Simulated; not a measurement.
## CdSe: the change of energy above lowest point and pressure with volume scale

All results are calculated. Free energy against uniform scaling of the volume at fixed shape and fractions; periodic cell, basis, potentials, k mesh and filling as listed.

The cell before it is scaled or strained (space group Fm-3m, No. 225):
```
CdSe
1.0
      0.0000     2.8835     2.8835
      2.8835     0.0000     2.8835
      2.8835     2.8835     0.0000
Cd Se
1 1
Direct
  0.00000 0.00000 0.00000
  0.50000 0.50000 0.50000
```

Settings of every row: functional PBEsol; dispersion none; potentials PAW; wave cutoff 450 eV; density cutoff 1800 eV; k mesh 6x6x6; k shift 0x0x0; occupations fermi dirac; smearing width 0.05 eV; spin none.

Limits: coarse k mesh, up to 40 meV an atom off; minimum outside the range; the cell comes from a prototype or a list of computed structures and needn't be the stable phase.

| row | volume scale | V (Å³/atom) | energy above lowest point (meV/atom) | pressure (GPa) |
| --- | --- | --- | --- | --- |
| 1 | 0.9406 | 22.551 | 0 | -0.79 |
| 2 | 0.9703 | 23.263 | ? | ? |
| 3 | 1 | 23.975 | 23.4 | -4.25 |
| 4 | 1.0297 | 24.687 | 45.3 | -5.58 |
| 5 | 1.0594 | 25.399 | 72.7 | -6.69 |

Question: what energy above lowest point and pressure should row 2 give?

Worked fit of energy above lowest point. Take u = (V_r/V)^(2/3) − 1 with V_r = 24.331 Å³ an atom, which is twice the finite (Eulerian) strain; such expansions in the strain, on which the Birch-Murnaghan equation of state is built, carry the rest volume and the bulk modulus. The shown rows have u = 0.05195, 0.00987, -0.00964, -0.02823. Least squares give energy above lowest point = 33.6 − 1125 × u + 9204 × u² meV/atom; a straight line predicts inner rows, each left out in turn, worse (root mean square 9 against 0.0091 meV/atom). All shown rows lie on it to the printed digit. The withheld row has u = 0.03038, so the fit gives 33.6 − 1125 × (0.03038) + 9204 × (0.03038)² = 7.9 meV/atom.

The calculation gave 7.9 meV/atom. The fit meets it to the printed digit.

Worked fit of pressure. Take u = (V_r/V)^(2/3) − 1 with V_r = 24.331 Å³ an atom, which is twice the finite (Eulerian) strain; such expansions in the strain, on which the Birch-Murnaghan equation of state is built, carry the rest volume and the bulk modulus. The shown rows have u = 0.05195, 0.00987, -0.00964, -0.02823. Least squares give pressure = −4.945 + 68.21 × u + 226.4 × u² GPa; a straight line predicts inner rows, each left out in turn, worse (root mean square 0.22 against 0.0021 GPa). All shown rows lie on it to the printed digit. The withheld row has u = 0.03038, so the fit gives −4.945 + 68.21 × (0.03038) + 226.4 × (0.03038)² = -2.66 GPa.

The calculation gave -2.68 GPa. The fit lies 0.02 GPa (0.34 % of the column's range) above it; its largest miss of a shown row is 0.00 GPa.

Timing: 5 timed runs behind this (inputs of 2 atoms) needed 1 to 1.3 s of wall time each (median 1.1 s), on one thread of Arm Neoverse V1. The hosts were shared with other jobs. The program was a development build.
